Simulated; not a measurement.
## Field gradients of Ta₅N₆ from run to run

Cell of run 1: a structure deposited in the COD, ions relaxed with PBE at fixed cell.

Space group P6_3/mcm (No. 193); a = 5.1760, c = 10.3530 Å, γ = 120.00°.

| site | Wyckoff | site symmetry | x | y | z |
| --- | --- | --- | --- | --- | --- |
| Ta1 | 4d | 3.2 | 0.3333 | 0.6667 | 0.0000 |
| Ta5 | 6g | m2m | 0.3248 | 0.0000 | 0.2500 |
| N | 12k | ..m | 0.3377 | 0.0000 | 0.6215 |

One atom of each set is listed.

All runs are DFT with the program (plane waves and PAW, scalar-relativistic unless spin–orbit coupling is named, Γ-centred meshes, Fermi–Dirac smearing where given) in this cell.

Run 1: PBE, gradients read without the response of the cores, atoms relaxed; 420 eV, 8×8×4 k-points, smearing 0.05 eV.
Run 2: r2SCAN, gradients read without the response of the cores, at the relaxed atoms; 500 eV, 8×8×4 k-points, smearing 0.05 eV.
Run 3: PBE with spin–orbit coupling, gradients read without the response of the cores, at the relaxed atoms; 420 eV, 8×8×4 k-points, smearing 0.05 eV.

```
run  Ta1 V_zz (η)  Ta5 V_zz (η)    N V_zz (η)
  1  -1.13 (0.00)  -8.00 (0.07)  -0.74 (0.98)
  2             ?             ?             ?
  3  -0.93 (0.00)  -8.48 (0.11)  -0.73 (0.96)
```

V_zz in 10²¹ V/m².

Task: Estimate the row of run 2.

Result: Ta1: -1.39 (0.00); Ta5: -7.44 (0.09); N: 0.79 (0.95). It lies nearest to run 1, from whose tensors on these sites it differs by 0.56 at most (largest principal value of the difference, on Ta5). Taken one at a time, the functional (r2SCAN with its higher cutoff) moves the tensors on these sites by up to 0.56 (largest principal value of the change, on Ta5), spin–orbit coupling by 0.48 (Ta5). Without a gap such differences can lie within the error of the k-mesh, so this order isn't firm. On some sites the largest principal value moves to another axis from run to run, and the sign of V_zz can flip with it. On N η is near 1, so the change of sign is little more than a relabelling of axes.

In runs 1, 2, 3 there is no gap above 0.1 eV, so the gradients can move by 10 % or more with the k-mesh. In run 2 the atoms aren't at the calculated equilibrium (largest force 0.27 eV/Å). The cell isn't the equilibrium one in runs 1, 3 (calculated pressure 7, 7 GPa), and the entry's cell may itself be off.

Cost: 3 timed runs behind this (inputs of 22 atoms) took 2 to 10 min of wall time each, on one thread of Intel Xeon Platinum 8259CL (Skylake/Cascade Lake). Launch command: `dft run input.yaml --threads 1 --pin off --max-ram 3072MiB --backend cpu --events-out ev --progress --plain --runs-dir out`. The hosts were shared, so the times are rough. The program was a development build.
